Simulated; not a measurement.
Input file:

```yaml
crystal:
  lattice:
    - [3.170173017, 0.0, 0.0]
    - [-1.5850865085, 2.7454503671, 0.0]
    - [0.0, 0.0, 13.6952021]
  atoms:
    - { symbol: Ti, position: [0.33333333, 0.66666667, 0.08134366] }
    - { symbol: Ti, position: [0.33333333, 0.66666667, 0.41865634] }
    - { symbol: Ti, position: [0.66666667, 0.33333333, 0.58134366] }
    - { symbol: Ti, position: [0.66666667, 0.33333333, 0.91865634] }
    - { symbol: Sn, position: [0.33333333, 0.66666667, 0.75] }
    - { symbol: Sn, position: [0.66666667, 0.33333333, 0.25] }
    - { symbol: C, position: [0.0, 0.0, 0.0] }
    - { symbol: C, position: [0.0, 0.0, 0.5] }
basis:
  ecutwfc: 420
kpoints:
  mp_grid: { grid: [6, 6, 2] }
hamiltonian:
  xc: pbe
scf:
  occupations: { method: gaussian, width: 0.1 }
output:
  forces: true
  stress: true
  eigenvalues: true
```

Command:
```bash
dft run input.yaml --threads 2 --pin off --max-ram 5120MiB --backend cpu --events-out ev --progress --plain --runs-dir out
```

These are results of an electronic-structure code, DFT PBE, scalar-relativistic, plane waves, PAW, not measurements.

From the run's log, abridged (final results; tables in files aren't shown):

```
SCF 1 converged in 7 iterations: F = -22554.739332 eV  dr2 = 3.48e-8
SCF converged after 7 iterations
Free energy (F): -22554.739332 eV
Harris-Foulkes:  -22554.739332 eV  (|F-HF|=1.51e-8)
Internal energy: -22554.721979 eV  (E = F + TS)
E sigma→0 (E₀):  -22554.730656 eV
Entropy (-TS):   -0.017352 eV (-2.169 meV/atom)
Fermi energy:    14.422113 eV
--- Per-component energies (eV) ---
  E_band       = -612.078706
  E_kinetic    = 1648.717019
  E_local      = -4670.657606  (includes V_loc(G=0)·N_el)
  E_nonlocal   = 17.636218
  E_hartree    = 2304.594251
  E_xc         = -1257.163322
  E_vxc        = -807.720383  (∫ρ·V_xc dr)
  E_paw        = -12662.430407  (= ΣΔE_a)
  E_vpaw       = -1409.240321  (= ΣTr[D̂ρ^β])
  E_aug_tail   = 0.000502  (compensation charges beyond the density's cutoff)
  E_ewald      = -7935.418634
  E_smearing   = -0.017352  (= −TS)
--- Forces (eV/Å), atoms counted from 1 ---
  atom   1  Ti     0.00000000     0.00000000    -0.24526706
  atom   2  Ti     0.00000000     0.00000000     0.24526706
  atom   3  Ti     0.00000000     0.00000000    -0.24526706
  atom   4  Ti     0.00000000     0.00000000     0.24526706
  atom   5  Sn     0.00000000     0.00000000     0.00000000
  atom   6  Sn     0.00000000     0.00000000     0.00000000
  atom   7  C      0.00000000     0.00000000     0.00000000
  atom   8  C      0.00000000     0.00000000     0.00000000
--- Stress (GPa, compression-positive) ---
        1.401634       0.000000       0.000000
        0.000000       1.401634       0.000000
        0.000000       0.000000       0.842101
  P = ⅓ Tr σ = 1.2151 GPa (12.151 kbar)
--- Band table (eV; the first three rows and the last of 14) ---
  k-point 0: bands = ["-42.5584", "-42.5583", "-42.4863", "-42.4862", "-19.0928", "-19.0895", "-18.7347", "-18.7311", "-18.6705", "-18.6705", "-18.6704", "-18.6704", "-18.6108", "-18.6108", "-18.6107", "-18.6107", "-7.2532", "-7.2532", "-7.2532", "-7.2532", "-7.1419", "-7.1416", "-7.0092", "-7.0092", "-7.0092", "-7.0092", "2.5886", "3.0636", "3.4661", "4.2197", "8.4255", "9.6600", "10.5967", "11.5872", "11.5872", "11.6114", "11.6114", "11.8863", "14.7500", "14.7533", "14.7533", "14.7633", "14.7633", "14.9311", "15.6120", "15.6120", "15.7524", "15.7524", "16.5568", "16.5568"]
  k-point 1: bands = ["-42.5583", "-42.5583", "-42.4863", "-42.4863", "-19.0911", "-19.0911", "-18.7329", "-18.7329", "-18.6704", "-18.6704", "-18.6704", "-18.6704", "-18.6108", "-18.6108", "-18.6108", "-18.6108", "-7.2532", "-7.2532", "-7.2532", "-7.2532", "-7.1417", "-7.1417", "-7.0092", "-7.0092", "-7.0092", "-7.0092", "2.7517", "2.7517", "3.9084", "3.9084", "8.9079", "8.9079", "11.3736", "11.3736", "11.5993", "11.5993", "11.5993", "11.5993", "14.7585", "14.7585", "14.7585", "14.7585", "14.8506", "14.8506", "15.6803", "15.6803", "15.6803", "15.6803", "16.5666", "16.5666"]
  k-point 2: bands = ["-42.5464", "-42.5463", "-42.4828", "-42.4828", "-19.0718", "-19.0694", "-18.7939", "-18.7916", "-18.6962", "-18.6961", "-18.6913", "-18.6905", "-18.6617", "-18.6612", "-18.6154", "-18.6153", "-7.2698", "-7.2698", "-7.1917", "-7.1917", "-7.0976", "-7.0974", "-7.0442", "-7.0439", "-7.0172", "-7.0172", "3.0591", "3.3858", "4.0238", "4.5459", "9.0003", "10.1305", "10.2251", "11.0556", "11.6608", "11.6774", "11.7921", "12.1270", "14.0986", "14.1732", "14.4933", "14.7900", "14.9327", "14.9377", "15.0182", "15.4334", "15.6117", "15.8099", "16.6091", "16.6695"]
  k-point 13: bands = ["-42.4874", "-42.4874", "-42.4874", "-42.4874", "-18.9612", "-18.9612", "-18.9611", "-18.9611", "-18.9155", "-18.9155", "-18.7490", "-18.7490", "-18.7129", "-18.7129", "-18.7125", "-18.7125", "-7.1478", "-7.1478", "-7.1403", "-7.1403", "-7.1050", "-7.1050", "-7.1029", "-7.1029", "-6.9685", "-6.9685", "4.4846", "4.4846", "8.8090", "8.8090", "10.2370", "10.2370", "10.4784", "10.4784", "10.8261", "10.8261", "11.5051", "11.5051", "11.8929", "11.8929", "12.5238", "12.5238", "14.3289", "14.3289", "15.0920", "15.0920", "16.1667", "16.1667", "16.2009", "16.2009"]
```

The run converged.

The run took 2.9 s on 2 threads of Arm Neoverse V1 (shared host), peak memory 0.44 GiB.

The k mesh is coarse.